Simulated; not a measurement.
The geometry is COD entry 1528373, unchecked; take it as a test cell.

Sr2IN: DFT, PBE, PAW with the program's default frozen-core files, scalar-relativistic.

```yaml
crystal:
  lattice:
    - [2.005149637, 1.1576736827, 7.7046]
    - [-2.005149637, 1.1576736827, 7.7046]
    - [0.0, -2.3153473653, 7.7046]
  atoms:
    - { symbol: Sr, position: [0.2764, 0.2764, 0.2764] }
    - { symbol: Sr, position: [0.7236, 0.7236, 0.7236] }
    - { symbol: I, position: [0.0, 0.0, 0.0] }
    - { symbol: "N", position: [0.5, 0.5, 0.5] }
kpoints:
  mp_grid: { grid: [7, 7, 7] }
  band_path:
    path:
      - [0.0, 0.0, 0.0]
      - [0.5, 0.5, 0.5]
      - [0.8182817957, 0.1817182043, 0.5]
      - [0.5, -0.1817182043, 0.1817182043]
      - [0.5, 0.0, 0.0]
      - [0.0, 0.0, 0.0]
      - [0.3408591022, -0.3408591022, 0.0]
      - [0.6591408978, 0.0, 0.3408591022]
      - [0.5, 0.0, 0.5]
    npoints: 8
scf:
  occupations: { method: fermi_dirac, width: 0.03 }
hamiltonian:
  xc: pbe
  pseudopotentials: { kind: paw }
output:
  forces: true
  stress: true
  eigenvalues: true
  efg: { contact_densities: true }
  populations: true
  bader: true
  dos: { projected: true, de: 0.2, e_range: [-14, 8] }
```

Output:

```
basis.fft_grid_basis auto: the FFT boxes are laid along the combinations [[1, 0, -1], [0, 1, -1], [0, 0, 1]] of the cell's own vectors, 4.010, 4.010 and 8.045 Å long. The dense box has 27×27×54 points. Along the cell's own vectors, as sized, it would have 54×54×54, 4.00 times as many. Of the 12 symmetry operations that the crystal satisfies within crystal.symmetry.tolerance (time reversal apart; of a slab, those that keep its plane) the dense box along the cell's own vectors carries 12, and the one as laid loses 8 of those. basis.fft_grid_basis: typed keeps the cell's own vectors: state it where this run's energies or levels are differenced outside the engine with another run's, or held beside a run that keeps those vectors.
Sr, I: output.efg is read without spin–orbit coupling, which moves field gradients at and beside such atoms by some per cent and up to a factor of two; PAW files take it under magnetization.noncollinear and magnetization.spin_orbit
Engine: dft
Pseudopotentials: kind: paw
Pseudopotential: Sr, paw, valence charge 10, recommended cutoff 420 eV (normal)
Pseudopotential: I, paw, valence charge 17, recommended cutoff 420 eV (normal)
Pseudopotential: N, paw, valence charge 5, recommended cutoff 420 eV (normal)
Functional definition: PBE
  parameter kappa = 0.804
  parameter beta = 0.06672455060314922
  exchange = pbe_x(kappa = kappa, mu = beta*pi^2/3)
  correlation = pbe_c(beta = beta)
Crystal: 4 atoms, lattice volume = 107.309 Å³
Basis set: ecut = 420 eV, 2095 PW (Γ), FFT grids on a1−a3, a2−a3, a3, exchange–correlation on 54×54×108 points (8 copies of the dense FFT grid, shifted against one another)
Bands: 26, of which v1, the nominal top of the filled ones, is band 21 counted from 1 (20 counted from 0)
Symmetry: 12 space group operations
Space group: R-3m (ITA 166), of the structure as read, at distance tolerance 4.8e-5 Å
k-points: 44 of 343
Non-local potential: Sr, projectors of the file, l = 0: 3, l = 1: 2, l = 2: 2
Non-local potential: I, projectors of the file, l = 0: 2, l = 1: 2, l = 2: 2, l = 3: 2
Non-local potential: N, projectors of the file, l = 0: 2, l = 1: 2, l = 2: 1
PAW form: soft (Blöchl's): semilocal exchange-correlation on the pseudo side does not see the compensation charge
PAW one-centre angular grid: Sr, 110 points (default); XC on 64 Gauss nodes
PAW one-centre angular grid: I, 590 points (default); XC on 64 Gauss nodes
PAW one-centre angular grid: N, 110 points (default); XC on 64 Gauss nodes
Initial density: superposition of atomic densities (neutral atoms: chi_scale 0, normalization atom), corrected by the library's trained network
Initial wavefunctions: pseudopotential atomic-orbital guess
Functional: x = pbe(κ = 0.804, μ = 0.2195149727645171), c = pbe(β = 0.06672455060314922)
SCF iter   1: F=—  HF=-14978.447554 eV  |F-HF|=—  |Δ(HF+E_count)|=         —  Δρ=2.58e-2  dr2=2.07e0  ethr=1.77e-3  ⟨swp⟩=11.3  Hψ=7892  notcnv=0
preconditioner: auto → LDOS  [metal: Δε(μ)=0.017 eV  Ē_g=12.376 eV  σ=0.030 eV  W_gap=0.14  n_scr=28 (ndim 8)  ℏωp=18.3 eV  f_vac=0.029  D(μ)=4.94/eV (n_scr^D=42)  β→1.0]
SCF iter   2: F=—  HF=-14978.305846 eV  |F-HF|=—  |Δ(HF+E_count)|=   1.42e-1  Δρ=3.16e-3  dr2=6.32e-3  ethr=1.77e-3  ⟨swp⟩=2.4  Hψ=1717  notcnv=0
SCF iter   3: F=—  HF=-14978.322878 eV  |F-HF|=—  |Δ(HF+E_count)|=   1.70e-2  Δρ=1.71e-3  dr2=7.21e-3  ethr=1.50e-5  ⟨swp⟩=2.9  Hψ=2387  notcnv=0
SCF iter   4: F=—  HF=-14978.322610 eV  |F-HF|=—  |Δ(HF+E_count)|=   2.68e-4  Δρ=3.85e-4  dr2=1.95e-4  ethr=1.50e-5  ⟨swp⟩=2.3  Hψ=2087  notcnv=0
SCF iter   5: F=—  HF=-14978.322586 eV  |F-HF|=—  |Δ(HF+E_count)|=   2.42e-5  Δρ=1.14e-4  dr2=1.61e-5  ethr=4.63e-7  ⟨swp⟩=2.0  Hψ=2063  notcnv=0
SCF iter   6: F=—  HF=-14978.322593 eV  |F-HF|=—  |Δ(HF+E_count)|=   6.83e-6  Δρ=4.36e-5  dr2=3.00e-6  ethr=3.84e-8  ⟨swp⟩=3.0  Hψ=2151  notcnv=0
SCF iter   7: F=-14978.322593 eV  HF=-14978.322593 eV  |F-HF|=4.13e-8  |Δ(HF+E_count)|=   3.27e-7  Δρ=9.30e-6  dr2=9.01e-8  ethr=2.38e-10  ⟨swp⟩=7.7  Hψ=6502  notcnv=0
SCF 1 converged in 7 iterations: F = -14978.322593 eV  dr2 = 9.01e-8
  greatest PAW one-centre occupation: 0.999 electrons in one spin orbital (limit 2), on the I atom at site 2 (counted from 0), in its partial waves of l = 2
NSCF: frozen V_eff on 65 k-points
SCF converged after 7 iterations
Free energy (F): -14978.322593 eV
Harris-Foulkes:  -14978.322593 eV  (|F-HF|=4.13e-8)
Internal energy: -14978.303046 eV  (E = F + TS)
E sigma→0 (E₀):  -14978.312819 eV
Entropy (-TS):   -0.019547 eV (-4.887 meV/atom)
Fermi energy:    8.493348 eV
--- Per-component energies (eV) ---
  E_band       = -561.685374
  E_kinetic    = 826.586994
  E_local      = -4799.154720  (includes V_loc(G=0)·N_el)
  E_nonlocal   = 361.615112
  E_hartree    = 2050.899893
  E_xc         = -541.021993
  E_vxc        = -537.468071  (∫ρ·V_xc dr)
  E_paw        = -10331.810063  (= ΣΔE_a)
  E_vpaw       = -515.074058  (= ΣTr[D̂ρ^β])
  E_aug_tail   = 0.000106  (compensation charges beyond the density's cutoff)
  E_ewald      = -2545.418375
  E_smearing   = -0.019547  (= −TS)
  E_closure    = 0.000000  (closes the sum)
  Σ components = -14978.322593   (vs F -14978.322593, Δ=0.00e0)
--- Forces (eV/Å), atoms counted from 1 ---
  atom   1  Sr     0.00000000    -0.00000000    -8.64754839
  atom   2  Sr     0.00000000     0.00000000     8.64754839
  atom   3  I      0.00000000    -0.00000000    -0.00000000
  atom   4  N      0.00000000    -0.00000000     0.00000000
  max |Σ_I F_I| component: 4.47e-30 eV/Å
--- Stress (GPa, compression-positive) ---
       31.890167      -0.000000       0.000000
        0.000000      31.890167      -0.000000
        0.000000      -0.000000      15.408708
  P = ⅓ Tr σ = 26.3963 GPa (263.963 kbar)
--- PAW observables at the nuclei: V_zz in 10²¹ V/m², potentials from the cell's mean, atoms counted from 1 ---
  atom   1  Sr V_zz =    +0.622112   η = 0.0000   by run symmetry: allowed
            electrostatic potential = -5509.494023 V   contact ρ = 401067.474904 e/Å³
  atom   2  Sr V_zz =    +0.622112   η = 0.0000   by run symmetry: allowed
            electrostatic potential = -5509.494023 V   contact ρ = 401067.474904 e/Å³
  atom   3  I  V_zz =    -2.272415   η = 0.0000   by run symmetry: allowed
            electrostatic potential = -8887.309924 V   contact ρ = 1603916.464485 e/Å³
  atom   4  N  V_zz =    -6.773495   η = 0.0000   by run symmetry: allowed
            electrostatic potential = -515.759628 V   contact ρ = 1422.541985 e/Å³
--- Band table (eV; the first three rows and the last of 44) ---
  k-point 0: bands = ["-39.1165", "-39.1165", "-39.0535", "-39.0535", "-39.0493", "-26.8773", "-26.7223", "-10.4034", "-9.0437", "-9.0437", "-9.0005", "-9.0005", "-8.6573", "-5.9727", "-2.8110", "1.8943", "2.8875", "2.8875", "7.9222", "8.8447", "8.8447", "9.4181", "9.4181", "9.9539", "10.4935", "11.7206"]
  k-point 1: bands = ["-39.1170", "-39.1163", "-39.0536", "-39.0534", "-39.0491", "-26.8616", "-26.7187", "-10.4750", "-9.2319", "-9.1590", "-8.9944", "-8.9373", "-8.6618", "-5.8192", "-2.7946", "2.1523", "2.7649", "2.9882", "7.8538", "8.4789", "8.7633", "8.8123", "9.7442", "10.3415", "10.5821", "11.5208"]
  k-point 2: bands = ["-39.1182", "-39.1157", "-39.0538", "-39.0531", "-39.0485", "-26.8228", "-26.7140", "-10.6694", "-9.4910", "-9.3028", "-9.0207", "-8.9084", "-8.6886", "-5.5679", "-2.7433", "2.3154", "3.0123", "3.1970", "7.6761", "7.9340", "8.2388", "8.6545", "10.4732", "10.5880", "10.7149", "12.2674"]
  k-point 43: bands = ["-39.1170", "-39.1163", "-39.0536", "-39.0534", "-39.0491", "-26.8615", "-26.7188", "-10.4732", "-9.2319", "-9.1591", "-8.9920", "-8.9371", "-8.6699", "-5.8109", "-2.8011", "2.1821", "2.7462", "2.9893", "7.6751", "8.4108", "8.7501", "8.8941", "9.7164", "10.4107", "10.9170", "11.8596"]
--- Löwdin populations: 4 sites ---
  site symbol       q [e]
     0     Sr      8.3659
     1     Sr      8.3659
     2      I     17.4495
     3      N      5.8821
  spilling = 0.046112 (of n_electrons = 42.000000)
--- Bader charges: 4 sites ---
  site symbol  charge [e]  shift [e]
     0     Sr      1.1084     0.0005
     1     Sr      1.1084     0.0005
     2      I     -1.1538     0.0010
     3      N     -1.0630     0.0000
  estimated error of the sums over rays = 6.2e-4 e
```

populations.tsv:

```
# site	symbol	l	j	q
# orbitals = lowdin
# n_electrons = 42.000000
# spilling = 0.046112
0	Sr	0_4S	-	1.966278
0	Sr	0_5S	-	0.425200
0	Sr	1_4P	-	5.974410
1	Sr	0_4S	-	1.966278
1	Sr	0_5S	-	0.425200
1	Sr	1_4P	-	5.974410
2	I	0_5S	-	1.852471
2	I	1_5P	-	5.597755
2	I	2_4D	-	9.999238
3	N	0_2S	-	1.934418
3	N	1_2P	-	3.947648
```

bader_charges.tsv:

```
# site	symbol	x_ang	y_ang	z_ang	partial_charge_e	electrons	volume_ang3	relative_density_drop	shared_charge_e	partial_wave_shift_e
# quadrature_error_electrons = 6.2e-4
0	Sr	0.0000	0.0000	6.3887	1.10839	36.89161	19.87	-	1.10839	0.00051
1	Sr	0.0000	0.0000	16.7251	1.10839	36.89161	19.87	-	1.10839	0.00051
2	I	0.0000	0.0000	0.0000	-1.15378	54.15378	31.56	-	-1.15378	0.00101
3	N	0.0000	0.0000	11.5569	-1.06300	8.06300	36.00	-	-1.06300	0.00000
```

Timing: the run behind this (4 atoms in its input) needed 52 s (wall time) on one thread (processor not recorded). The program was a development build.
